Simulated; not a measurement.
ZnCr2Se4: which input changes reach the field gradients?

Cell: an entry of the Crystallography Open Database (COD).

Space group Fd-3m:1 (No. 227); a = 10.4400 Å.

| site | Wyckoff | site symmetry | x | y | z |
| --- | --- | --- | --- | --- | --- |
| Zn | 8a | -43m | 0.5000 | 0.5000 | 0.0000 |
| Cr | 16d | .-3m | 0.1250 | 0.1250 | 0.6250 |
| Se | 32e | .3m | 0.8849 | 0.8849 | 0.3849 |

One atom of each set is listed; the run and its k-mesh use a cell of 14 atoms with edges of 7.38, 7.38, 7.38 Å.

Reference run. All values are calculated (DFT, PBE, plane waves and PAW, scalar-relativistic, collinear spin, 420 eV cutoff, Γ-centred 8×8×8 k-points, Fermi–Dirac smearing 0.05 eV), not measured. Start moments as typed (μB): 3 on each Cr, none on the rest.

It gives V_zz (10²¹ V/m²) Se 7.53 (η 0.00), Cr -1.08 (η 0.00), among others. Each of these runs changes the input as listed (caps on SCF iterations aside):

A. accuracy: not typed → low
B. hamiltonian.xc: pbe → b3-lyp
C. basis.ecutwfc: not typed → 550 eV; scf.eigensolver.kind: not typed → davidson; basis.precision: not typed → f64; hamiltonian.xc: pbe → r2scan

Problem. Which of these changes matter for the gradients?

Solution. 

```csv
run,Se V_zz (η),Cr V_zz (η),"largest change of a gradient tensor, all atoms",note
A,7.53 (0.00),-1.08 (0.00),0.00,converged
B,–,–,–,refused: hamiltonian.xc: unknown variant `b3-lyp`
C,7.20 (0.00),-0.91 (0.00),0.33,converged; another functional; a gap opens
```

Run C moves them most, on Se (V_zz from 7.53 to 7.20); against its own size the tensor moves most on Cr among sites above 0.3 (by 0.16, V_zz from -1.08 to -0.91). Run B holds an unknown functional.

Run C changes basis.ecutwfc, basis.precision, hamiltonian.xc together, so the table can't tell their shares apart.

On the reference run: With no gap above 0.1 eV, as in a metal, the gradients can converge slowly in k. Semilocal functionals can leave a metal where correlation in the d or f shell opens a gap in the real compound, and that would change the values at and beside Cr. All moments are parallel here, as the start or the cell imposes; many such compounds order antiparallel, where fields and spin densities carried over to other atoms largely cancel. The magnetic order is the one that the run reached from its start moments, not necessarily the measured one.
